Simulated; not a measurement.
# NbN (rocksalt type): how the settings move a single-point run

How sensitive is a single-point run of NbN (rocksalt type) to its settings? A reference run comes first, then one run with altered input.

Computed with an electronic-structure code (reference: DFT, LDA, all-electron LAPW, scalar-relativistic, unless a step's input says otherwise).

### 1 The system as given

It takes space group Fm-3m (No. 225, cubic). Conventional cell: a = 3.754 Å, b = 3.754 Å, c = 3.754 Å, α = 90.00°, β = 90.00°, γ = 90.00°. Nb (site symmetry m-3m) is surrounded by 6 N at 1.88 Å. N (site symmetry m-3m) is surrounded by 6 Nb at 1.88 Å.

Structure file:

```cif
data_structure
_symmetry_space_group_name_H-M 'Fm-3m'
_symmetry_Int_Tables_number 225
_cell_length_a 3.7540
_cell_length_b 3.7540
_cell_length_c 3.7540
_cell_angle_alpha 90.000
_cell_angle_beta 90.000
_cell_angle_gamma 90.000
_cell_volume 52.90
loop_
_atom_site_label
_atom_site_type_symbol
_atom_site_symmetry_multiplicity
_atom_site_Wyckoff_symbol
_atom_site_fract_x
_atom_site_fract_y
_atom_site_fract_z
_atom_site_occupancy
Nb1 Nb 4 a 0.00000 0.00000 0.00000 1
N1 N 4 b 0.50000 0.00000 0.00000 1
```

### 2 Reference

The input, input.yaml:

```yaml
crystal:
  lattice:
    - [0.0, 1.876982178, 1.876982178]
    - [1.876982178, 0.0, 1.876982178]
    - [1.876982178, 1.876982178, 0.0]
  atoms:
    - { symbol: Nb, position: [0.0, 0.0, 0.0] }
    - { symbol: "N", position: [0.5, 0.5, 0.5] }
kpoints:
  mp_grid: { grid: [17, 17, 17] }
scf:
  occupations: { method: fermi_dirac, width: 0.1 }
hamiltonian:
  xc: lda
  pseudopotentials: { kind: all_electron, lapw: { basis_error: 0.001 } }
output:
  forces: true
  stress: true
  eigenvalues: true
  populations: true
```

Launch:

```console
$ dft run input.yaml --threads 1 --pin off --max-ram 2048MiB --backend cpu --events-out ev --progress --plain --runs-dir out
```

### 3 Variant: dispersion d3bjatm

Changes to input.yaml since step 2:

```diff
@@ -15,2 +15,3 @@
   pseudopotentials: { kind: all_electron, lapw: { basis_error: 0.001 } }
+  dispersion: d3bjatm
 output:
```

Q: Predict the outcome of this session. Wanted: for each run, ending; energy change; pressure; gap; force.

The runs gave:

```csv
run,ending,energy change,pressure (GPa),gap (eV),force (eV/Å),cycles,time
reference,converged,0,403.6,0.00,0.00,7,32 s
1: dispersion d3bjatm,converged,-696.1 meV/atom (offset of the dispersion model),389.5,0.00,0.00,7,32 s
```

Residual by cycle in the longest SCF loop of each run; runs are numbered as in the table. The quantity is the density residual dr2, in eV.

```csv
cycle,reference,run 1
1,7.22,7.22
2,0.444,0.444
3,0.0305,0.0305
4,5.5e-4,5.5e-4
5,6.0e-6,6.0e-6
6,2.3e-7,2.3e-7
7,6.1e-9,6.1e-9
```

What this shows: The energy moves by -696.1 meV/atom, nearly all of it the dispersion term itself (-696.1 meV/atom); that offset belongs to the model and is no gain or loss of stability; the pressure goes from 403.6 to 389.5 GPa. The damping parameters are borrowed, as the log notes. The structure is not at rest: the sound run finds 404 GPa, so these are no properties of the relaxed crystal. 

**Sources of the measured values.**

Cubic niobium nitride is a superconductor whose nitrogen content varies, which affects both its lattice parameter and its transition temperature.

X-ray diffraction on polycrystalline films sputtered at $300\,^{\circ}\mathrm{C}$ gives $a = 4.42$ Å on silicon, $4.44$ Å on MgO and $4.46$ Å on steel [2]. The films were deposited on all substrates simultaneously [2], so the spread may owe more to stress than to composition. An epitaxial (111) film grown on GaN by molecular beam epitaxy has $a \approx 4.34$ Å [3]. The usual bulk value is roughly $4.4$ Å; the films on steel and GaN lie furthest from it, on opposite sides, and are poor references for the unstrained crystal.

The highest $T_\mathrm{c}$ in a series of magnetron-sputtered films, grown with varied power and nitrogen flow, is $15.5$ K, taken at zero resistance in a film about $300$ nm thick [4]. An experimental value quoted from earlier work is $14.94$ K [1]. A $2.9$ nm film on GaN has its resistive transition at $12.8$ K [3]; such thinness commonly lowers $T_\mathrm{c}$.

Raman spectra of zone-annealed single crystals show a low-frequency acoustic peak at $182$ cm$^{-1}$ at ambient pressure [1]. At $30$ GPa, in a diamond-anvil cell without a pressure medium, this peak lies at $186$ cm$^{-1}$ and the high-frequency optical peak at $572$ cm$^{-1}$ [1]. First-order Raman scattering is forbidden in ideal rock salt, so these peaks, probably activated by defects, are better compared with a phonon density of states than with zone-centre frequencies.

Sources

[1] "Pressure-induced phonon frequency shifts in transition-metal nitrides" (2004, arXiv:cond-mat/0401163)
[2] "Transition metal nitride thin films deposited at CMOS compatible temperatures for tunable optoelectronic and plasmonic devices" (2020, arXiv:2005.05185)
[3] "Momentum-resolved electronic band structure and offsets in an epitaxial NbN/GaN superconductor/semiconductor heterojunction" (2021, arXiv:2103.07021)
[4] "Anodization-based process for the fabrication of all niobium nitride Josephson junction structures" (2017, doi:10.3762/bjnano.8.58)

Two timed runs behind this (inputs of 2 atoms) needed 32 s of wall time each, on one thread of Arm Neoverse V2. The hosts were shared, and the program was a development build.
